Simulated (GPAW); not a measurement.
# TiAs (P6_3/mmc) in GPAW: convergence with smearing width (eV)

Aim: find how far smearing width (eV) must go before the results for TiAs settle, at PBE. This setting moves, with any that are tied to it; all else stays.

All numbers are computed with GPAW 26.7.0; they aren't measurements. Logs are shortened: lines on timing, memory, paths and dates and some standing lists are left out, and cuts for length are marked. The log counts tension as positive stress, the text compression.

## Step 1: Starting point

It takes space group P6_3/mmc (No. 194, hexagonal). Conventional cell: a = 3.680 Å, b = 3.680 Å, c = 6.024 Å, α = 90.00°, β = 90.00°, γ = 120.00°. As (site symmetry -6m2) is surrounded by 6 Ti at 2.60 Å. Ti (site symmetry -3m) is surrounded by 6 As at 2.60 Å.

The cell is a database's computed one.

## Step 2: With smearing width (eV) 0.5

File run.py:

```python
from ase.dft.bandgap import bandgap
from ase.io import read, write
from ase.units import GPa
from gpaw import GPAW, PW

atoms = read('POSCAR')

calc = GPAW(mode=PW(600),
            xc='PBE',
            kpts={'size': (5, 5, 3), 'gamma': True},
            occupations={'name': 'marzari-vanderbilt', 'width': 0.5},
            nbands=33,
            convergence={'density': 1e-05, 'energy': 1e-05},
            maxiter=100,
            txt='gpaw.txt')
atoms.calc = calc
energy = atoms.get_potential_energy()
forces = atoms.get_forces()
stress = atoms.get_stress()
calc.write('gs.gpw')
write('result.traj', atoms)
print(f'Energy: {energy:.6f} eV')
print('Forces (eV/A):')
print(forces.round(4))
print('Stress (GPa):', (stress / GPa).round(3))
print('Fermi level:', round(calc.get_fermi_level(), 4), 'eV')
print(f'Gap: {bandgap(calc)[0]:.4f} eV, direct: {bandgap(calc, direct=True)[0]:.4f} eV')
```

File POSCAR:

```
TiAs
1.0
    3.6801875022      0.0000000000      0.0000000000
   -1.8400937511      3.1871358676      0.0000000000
    0.0000000000      0.0000000000      6.0236670400
As Ti
2 2
Direct
    0.3333333333      0.6666666667      0.2500000000
    0.6666666667      0.3333333333      0.7500000000
    0.0000000000      0.0000000000      0.0000000000
    0.0000000000      0.0000000000      0.5000000000
```

Potentials or basis: GPAW PAW data sets (gpaw-data 1.2.1), pw.

Run with:

```sh
$ OMP_NUM_THREADS=1 python run.py
```

gpaw.txt:

```text
__  _  _
 | _ |_)|_||  |
 |__||  | ||/\| - 26.7.0

Input parameters:
  mode=PW(ecut=600.0),
  convergence={'density': 1e-05, 'energy': 1e-05},
  kpts=MonkhorstPack(size=(5, 5, 3), gamma=True),
  maxiter=100,
  nbands=33,
  occupations=Occupations(name='marzari-vanderbilt', width=0.5),
  xc=XC(name='PBE')

Diagonalizing LCAO Hamiltonian
Converting LCAO to pw mode

            As

       Tis

       Ti

Atoms  # Å, Bohr magnetons
|   | symbol |         x |        y |        z |    initial magnetic moments |
|---|--------|-----------|----------|----------|-----------------------------|
| 0 |     As | -0.000000 | 2.124757 | 1.505917 | ( 0.0000,  0.0000,  0.0000) |
| 1 |     As |  1.840094 | 1.062379 | 4.517750 | ( 0.0000,  0.0000,  0.0000) |
| 2 |     Ti |  0.000000 | 0.000000 | 0.000000 | ( 0.0000,  0.0000,  0.0000) |
| 3 |     Ti |  0.000000 | 0.000000 | 3.011834 | ( 0.0000,  0.0000,  0.0000) |

Unit cell  # Å
| periodic |         x |        y |        z |  lengths |     angles |
|----------|-----------|----------|----------|----------|------------|
|      yes |  3.680188 | 0.000000 | 0.000000 | 3.680188 |  90.000000 |
|      yes | -1.840094 | 3.187136 | 0.000000 | 3.680188 |  90.000000 |
|      yes |  0.000000 | 0.000000 | 6.023667 | 6.023667 | 120.000000 |

Number of symmetries: 12
Symmetry operations  # r_c * U_cc + t_c -> r_c
|    | kind |            matrix            |
|----|------|------------------------------|
|  0 |  σ   |  1, 1, 0,  0,-1, 0,  0, 0, 1 |
|  1 |  S6  |  1, 1, 0, -1, 0, 0,  0, 0,-1 |
|  2 |  E   |  1, 0, 0,  0, 1, 0,  0, 0, 1 |
|  3 |  C2  |  1, 0, 0, -1,-1, 0,  0, 0,-1 |
|  4 |  C2  |  0, 1, 0,  1, 0, 0,  0, 0,-1 |
|  5 |  C3  |  0, 1, 0, -1,-1, 0,  0, 0, 1 |
|  6 |  S6  |  0,-1, 0,  1, 1, 0,  0, 0,-1 |
|  7 |  σ   |  0,-1, 0, -1, 0, 0,  0, 0, 1 |
|  8 |  σ   | -1, 0, 0,  1, 1, 0,  0, 0, 1 |
|  9 |  i   | -1, 0, 0,  0,-1, 0,  0, 0,-1 |
| 10 |  C3  | -1,-1, 0,  1, 0, 0,  0, 0, 1 |
| 11 |  C2  | -1,-1, 0,  0, 1, 0,  0, 0,-1 |

BZ-sampling:
  Number of BZ points: 75
  Number of IBZ points: 12

  Monkhorst-Pack size: [5, 5, 3]
  Monkhorst-Pack shift: [0, 0, 0]

K-points  # in reciprocal-cell coordinates
|     |                                coordinates |     weight |
|-----|--------------------------------------------|------------|
|   0 | (  0.00000000,   0.00000000,   0.00000000) | 0.01333333 |
|   1 | (  0.00000000,   0.00000000,   0.33333333) | 0.02666667 |
|   2 | (  0.20000000,   0.00000000,  -0.33333333) | 0.08000000 |
|   3 | (  0.20000000,   0.00000000,   0.00000000) | 0.08000000 |
|   4 | (  0.20000000,   0.00000000,   0.33333333) | 0.08000000 |
|   5 | (  0.40000000,  -0.20000000,   0.00000000) | 0.08000000 |
|   6 | (  0.40000000,  -0.20000000,   0.33333333) | 0.16000000 |
|   7 | (  0.40000000,   0.00000000,  -0.33333333) | 0.08000000 |
|   8 | (  0.40000000,   0.00000000,   0.00000000) | 0.08000000 |
|   9 | (  0.40000000,   0.00000000,   0.33333333) | 0.08000000 |
| ... |                                            |            |
|  11 | (  0.40000000,   0.40000000,   0.33333333) | 0.16000000 |

Plane wave coefficients: 2394
Cutoff: 600.0 eV

Spin-components: 1 (collinear spins)
Bands:           33
Projectors:      22
Spin-degeneracy: 2
Datatype:        complex128

Parallelization:
  kpt:    1
  domain: 1
  band:   1

Density:
  Valence electrons: 34.0
  Components: 1
  Grid points: [21 21 35]
  Charge: 0.0  # |e|

Potential:
  Grid points: [21 21 35]

species:
  As:
    name:    Arsenic
    Z:       33.0
    valence: 5
    core:    28
    charge:  0.0  # [|e|]
    compensation charges:
      type: gauss
      rc: 0.33  # [Å]
      lmax: 2
    cutoffs:
      filter: 1.87  # [Å]
      core: 2.96  # [Å]
    projectors
    | kind |    occ | energy [eV] | rcut [Å] |
    |------|--------|-------------|----------|
    |   4s |  2.000 |     -14.487 |    1.058 |
    |   4p |  3.000 |      -5.196 |    1.058 |
    |    s |        |      12.725 |    1.058 |
    |    p |        |      22.016 |    1.058 |
    |    d |        |       0.000 |    1.058 |

    Using partial waves for As as LCAO basis

  Ti:
    name:    Titanium
    Z:       22.0
    valence: 12
    core:    10
    charge:  0.0  # [|e|]
    compensation charges:
      type: gauss
      rc: 0.38  # [Å]
      lmax: 2
    cutoffs:
      filter: 2.23  # [Å]
      core: 1.02  # [Å]
    projectors
    | kind |    occ | energy [eV] | rcut [Å] |
    |------|--------|-------------|----------|
    |   3s |  2.000 |     -62.623 |    1.270 |
    |   4s |  2.000 |      -4.466 |    1.270 |
    |   3p |  6.000 |     -38.862 |    1.058 |
    |   4p |  0.000 |      -1.466 |    1.058 |
    |   3d |  2.000 |      -4.258 |    1.058 |
    |    d |        |      22.953 |    1.058 |

    Using partial waves for Ti as LCAO basis

Reference energy: -169453.975764  # eV

eigensolver:
  PPCG
  Converge bands: occupied
  niter=2

density mixing:
  MSR1-Mixer
  Pratt-step length: 0.05
  Maximum mixing coefficient: 0.75
  Old densities: 10
  SVD Regularization: 0.005
  Good broyden scale: 1.0
  Trust region scale: 1.0
  Backstep threshold: 4.0
  History deletion threshold: 6.0
  Fourier metric: weight=20.0, sigma=0.015

occupation numbers:
  Marzari-Vanderbilt:
    width: 0.5000  # eV

poisson solver:
  ecut: 4800.0  # eV

xc functional:
  name: PBE with 2 nearest neighbor stencil

convergence criteria:
- Maximum integral of absolute [dens]ity change: 1e-05 electrons / valence electron
- Maximum [total energy] change in last 3 cyles: 1e-05 eV / valence electron
- Maximum integral of absolute [eigenst]ate change: 4e-08 eV^2 / valence electron
maximum number of iterations: 100

SCF iterations
|iter     | |      energy | eigst |  dens |
|---------|-|-------------|-------|-------|
|iter:   1| |  -26.718390 | +0.20 |       |
|iter:   2| |  -26.616931 | -2.31 | -1.20 |
|iter:   3| |  -26.339053 | -1.75 | -1.24 |
|iter:   4| |  -26.348344 | -2.89 | -1.69 |
|iter:   5| |  -26.344847 | -3.17 | -1.93 |
|iter:   6| |  -26.354343 | -4.03 | -2.42 |
|iter:   7| |  -26.344329 | -4.09 | -2.09 |
|iter:   8| |  -26.344330 | -5.72 | -3.27 |
|iter:   9| |  -26.344335c| -6.26 | -3.60 |
|iter:  10| |  -26.344335c| -7.45c| -4.48 |
|iter:  11| |  -26.344335c| -7.81c| -5.04c|

Converged in 11 steps
Energy contributions relative to reference atoms: (reference = -169453.975764)

Energy contributions:
  Kinetic:          41.392512
  Coulomb:         -39.391353
  Zero:             -0.043691
  External:          0.000000
  Xc:              -28.170339
  Entropy:          -0.131463
  Spinorbit:         0.000000
  ----------------------------
  Free energy:     -26.344335
  Extrapolated:    -26.344335

dipole moment: (-11.689363, -20.246570, -19.132954)  # |e|*Ang

Fermi level: 8.706
Eigenvalues  # (at kpt = [0.000, 0.000, 0.000])
| band index |      eig [eV] | occ [0-2] |
|------------|---------------|-----------|
|          0 |       -48.650 |     2.000 |
|        ... |               |           |
|         10 |         2.686 |     2.000 |
|         11 |         5.794 |     2.000 |
|         12 |         5.794 |     2.000 |
|         13 |         7.321 |     2.008 |
|         14 |         8.473 |     1.488 |
|         15 |         8.473 |     1.488 |
[... 8 lines left out ...]
|         24 |        12.927 |     0.000 |
|         25 |        13.958 |     0.000 |
|        ... |               |           |
|         32 |        21.005 |     0.000 |

No gap
No difference between direct/indirect transitions

Forces  # eV/Ang
|        x |        y |        z |
|----------|----------|----------|
|  0.00000 | -0.00000 | -0.00003 |  # As   0
| -0.00000 |  0.00000 |  0.00003 |  # As   1
|  0.00000 |  0.00000 |  0.00000 |  # Ti   2
| -0.00000 |  0.00000 |  0.00000 |  # Ti   3

Stress tensor  # eV/Ang^3
|         x |         y |         z |
|-----------|-----------|-----------|
| -0.003738 |  0.000000 |  0.000000 |
|  0.000000 | -0.003738 |  0.000000 |
|  0.000000 |  0.000000 | -0.016569 |

# Writing to gs.gpw (mode='')
```

stdout:

```text
Energy: -26.344335 eV
Forces (eV/A):
[[ 0. -0. -0.]
 [-0.  0.  0.]
 [ 0.  0.  0.]
 [-0.  0.  0.]]
Stress (GPa): [-0.599 -0.599 -2.655  0.     0.     0.   ]
Fermi level: 8.7064 eV
Gap: 0.0000 eV, direct: 0.0000 eV
```

Wall time 25 s (1 thread of Arm Neoverse V1, shared host); peak memory 0.18 GiB.

Results:

```yaml
Free_energy: -26.3443 eV
Pressure: 1.3 GPa
Band_gap_on_the_k_mesh: none (metal or under the smearing width)
```

## Step 3: With smearing width (eV) 0.3

run.py, as its differences from that of step 2:

```diff
@@ -10,3 +10,3 @@
             kpts={'size': (5, 5, 3), 'gamma': True},
-            occupations={'name': 'marzari-vanderbilt', 'width': 0.5},
+            occupations={'name': 'marzari-vanderbilt', 'width': 0.3},
             nbands=33,
```

POSCAR is that of step 2.

Potentials or basis: GPAW PAW data sets (gpaw-data 1.2.1), pw.

Run with:

```sh
$ OMP_NUM_THREADS=1 python run.py
```

Wall time 26 s (1 thread of Arm Neoverse V1, shared host); peak memory 0.17 GiB.

What came out:

```yaml
Free_energy: -26.3019 eV
Pressure: 1.1 GPa
Band_gap_on_the_k_mesh: none (metal or under the smearing width)
```

## Step 4: With smearing width (eV) 0.2

run.py, as its differences from that of step 3:

```diff
@@ -10,3 +10,3 @@
             kpts={'size': (5, 5, 3), 'gamma': True},
-            occupations={'name': 'marzari-vanderbilt', 'width': 0.3},
+            occupations={'name': 'marzari-vanderbilt', 'width': 0.2},
             nbands=33,
```

POSCAR is that of step 3.

Run with:

```sh
$ OMP_NUM_THREADS=1 python run.py
```

Run time: 26 s. Hardware: 1 thread of Arm Neoverse V1, shared host; peak memory 0.17 GiB.

The run converged. Its results:

| Property | Result |
| --- | --- |
| Free energy | -26.2917 eV |
| Pressure | 1.0 GPa |
| Band gap on the k mesh | none (metal or under the smearing width) |

## Step 5: With smearing width (eV) 0.15

run.py, as its differences from that of step 4:

```diff
@@ -10,3 +10,3 @@
             kpts={'size': (5, 5, 3), 'gamma': True},
-            occupations={'name': 'marzari-vanderbilt', 'width': 0.2},
+            occupations={'name': 'marzari-vanderbilt', 'width': 0.15},
             nbands=33,
```

POSCAR is that of step 4.

Run with:

```sh
$ OMP_NUM_THREADS=1 python run.py
```

Run time: 26 s. Hardware: 1 thread of Arm Neoverse V1, shared host; peak memory 0.17 GiB.

The run converged. Its results:

```yaml
Free_energy: -26.2904 eV
Pressure: 1.0 GPa
Band_gap_on_the_k_mesh: none (metal or under the smearing width)
```

## Step 6: With smearing width (eV) 0.1

run.py, as its differences from that of step 5:

```diff
@@ -10,3 +10,3 @@
             kpts={'size': (5, 5, 3), 'gamma': True},
-            occupations={'name': 'marzari-vanderbilt', 'width': 0.15},
+            occupations={'name': 'marzari-vanderbilt', 'width': 0.1},
             nbands=33,
```

POSCAR is that of step 5.

Potentials or basis: GPAW PAW data sets (gpaw-data 1.2.1), pw.

Run with:

```sh
$ OMP_NUM_THREADS=1 python run.py
```

Wall time 26 s (1 thread of Arm Neoverse V1, shared host); peak memory 0.17 GiB.

Results (log left out):

* Free energy: -26.2920 eV
* Pressure: 1.0 GPa
* Band gap on the k mesh: none (metal or under the smearing width)

## Step 7: With smearing width (eV) 0.05

run.py, as its differences from that of step 6:

```diff
@@ -10,3 +10,3 @@
             kpts={'size': (5, 5, 3), 'gamma': True},
-            occupations={'name': 'marzari-vanderbilt', 'width': 0.1},
+            occupations={'name': 'marzari-vanderbilt', 'width': 0.05},
             nbands=33,
```

POSCAR is that of step 6.

Run with:

```sh
$ OMP_NUM_THREADS=1 python run.py
```

Wall time 24 s (1 thread of Arm Neoverse V1, shared host); peak memory 0.17 GiB.

It converged, with:

| Quantity | Value |
| --- | --- |
| Free energy | -26.2954 eV |
| Pressure | 1.0 GPa |
| Band gap on the k mesh | none (metal or under the smearing width) |

## Step 8: With smearing width (eV) 0.025

run.py, as its differences from that of step 7:

```diff
@@ -10,3 +10,3 @@
             kpts={'size': (5, 5, 3), 'gamma': True},
-            occupations={'name': 'marzari-vanderbilt', 'width': 0.05},
+            occupations={'name': 'marzari-vanderbilt', 'width': 0.025},
             nbands=33,
```

POSCAR is that of step 7.

Run with:

```sh
$ OMP_NUM_THREADS=1 python run.py
```

Wall time 23 s (1 thread of Arm Neoverse V1, shared host); peak memory 0.18 GiB.

It converged, with:

* Free energy: -26.2950 eV
* Pressure: 1.0 GPa
* Band gap on the k mesh: none (metal or under the smearing width)

## Step 9: With smearing width (eV) 0.01

run.py, as its differences from that of step 8:

```diff
@@ -10,3 +10,3 @@
             kpts={'size': (5, 5, 3), 'gamma': True},
-            occupations={'name': 'marzari-vanderbilt', 'width': 0.025},
+            occupations={'name': 'marzari-vanderbilt', 'width': 0.01},
             nbands=33,
```

POSCAR is that of step 8.

Potentials or basis: GPAW PAW data sets (gpaw-data 1.2.1), pw.

Run with:

```sh
$ OMP_NUM_THREADS=1 python run.py
```

Wall time 23 s (1 thread of Arm Neoverse V1, shared host); peak memory 0.18 GiB.

It converged, with:

- Free energy: -26.2947 eV
- Pressure: 1.0 GPa
- Band gap on the k mesh: none (metal or under the smearing width)

## Step 10: Result

```tsv
smearing width (eV)	energy less the tightest run, at zero smearing (meV/atom)	pressure (GPa)	SCF cycles	CPU time (s)	peak memory (GiB)
0.5	-12.40	1.28	11	25	0.18
0.3	-1.80	1.12	12	26	0.17
0.2	0.76	1.04	12	26	0.17
0.15	1.07	1.02	12	26	0.17
0.1	0.68	1.02	12	26	0.17
0.05	-0.16	1.02	11	24	0.17
0.025	-0.06	1.02	11	23	0.18
0.01	0.00	1.02	11	23	0.18
```

Against the tightest run, the energy stays within 1 meV/atom from 0.1 on; the pressure stays within 0.1 GPa from 0.3 on. Narrower smearing needs a denser k mesh, so at a fixed mesh the narrowest width isn't the most accurate. The tightest run that finished is the yardstick and may itself not be fully converged.

Caveats: all runs use coarse meshes; this smearing can pin the Fermi level at a band edge.
